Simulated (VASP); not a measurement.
The system is LaSb.

```
La Sb
1.0
     0.00000    3.22615    3.22615
     3.22615    0.00000    3.22615
     3.22615    3.22615    0.00000
La Sb
1 1
Direct
  0.00000 0.00000 0.00000
  0.50000 0.50000 0.50000
```

Base run:

- Program: VASP 6.6.1
- Functional: PBE
- Potentials or basis: VASP PAW PBE potentials, release 64 (La, Sb)
- Cutoff: 520 eV
- k mesh: 10 × 10 × 10
- Occupations: methfessel-paxton, width 0.1 eV
- Spin: no spin polarisation

Its results: pressure 2.5 GPa.

Problem. The run is repeated on the same cell with these changes: functional from PBE to r2SCAN. What comes out?

Solution. Pressure 3.0 GPa.

Caveats: the PAW data sets were made with another functional, which shifts forces and pressure a little (some runs).

Time and hardware: of two timed runs behind this (inputs of 2 atoms), the shorter took 68 s of wall time and the longer 4.7 min, on one MPI rank of Intel Xeon 6975P-C (Granite Rapids). The hosts were shared with other jobs, which can slow a run.
